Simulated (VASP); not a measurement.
The system is TiSe.

```
CELL_PARAMETERS angstrom
3.55900 0.00000 0.00000
-1.77950 3.08218 0.00000
0.00000 0.00000 6.22000
ATOMIC_POSITIONS crystal
Ti 0.00000 0.00000 0.00000
Ti 0.00000 0.00000 0.50000
Se 0.33333 0.66667 0.25000
Se 0.66667 0.33333 0.75000
```

- Program: VASP 6.6.1
- Task: relaxation of cell and atoms
- Functional: PBE
- Potentials or basis: VASP PAW PBE potentials, release 64 (Ti_sv, Se)
- Cutoff: 520 eV
- k mesh: 9 × 9 × 5
- Occupations: gaussian, width 0.1 eV
- Spin: no spin polarisation

At the start: pressure 4.7 GPa; volume 17.06 Å³/atom.

Where does the relaxation end?

Over 8 steps the energy falls by 61.1 meV/atom and the volume is 17.28 Å³/atom (+1.3 %); space group P6_3/mmc (No. 194, to 0.05 Å).

Step by step:
| step | energy change (eV) | largest force (eV/Å) | pressure (GPa) | volume (Å³) |
| --- | --- | --- | --- | --- |
| 1 | 0.0000 | 0.0000 | 4.74 | 68.23 |
| 2 | -0.1118 | 0.0000 | -4.29 | 73.27 |
| 3 | -0.1175 | 0.0000 | -2.87 | 72.32 |
| 4 | -0.2127 | 0.0000 | -2.32 | 71.07 |
| 5 | -0.2389 | 0.0000 | -1.68 | 70.17 |
| 6 | -0.2395 | 0.0000 | -1.58 | 70.03 |
| 7 | -0.2391 | 0.0000 | 1.69 | 68.17 |
| 8 | -0.2445 | 0.0000 | -0.02 | 69.11 |

Final structure:
```cif
data_structure
_symmetry_space_group_name_H-M 'P 1'
_symmetry_Int_Tables_number 1
_cell_length_a 3.4218
_cell_length_b 3.4218
_cell_length_c 6.8152
_cell_angle_alpha 90.000
_cell_angle_beta 90.000
_cell_angle_gamma 120.000
_cell_volume 69.11
loop_
_atom_site_label
_atom_site_type_symbol
_atom_site_fract_x
_atom_site_fract_y
_atom_site_fract_z
_atom_site_occupancy
Ti1 Ti 0.00000 0.00000 0.00000 1
Ti2 Ti 0.00000 0.00000 0.50000 1
Se1 Se 0.33333 0.66667 0.25000 1
Se2 Se 0.66667 0.33333 0.75000 1
```

Run time: the PBE cell relaxation behind this (4 atoms in its input) took 3.1 min of wall time on one MPI rank of Intel Xeon 6975P-C (Granite Rapids). Launch command: `mpirun -np 1 vasp_std > vasp.out`. The host was shared with other jobs, which can slow a run.
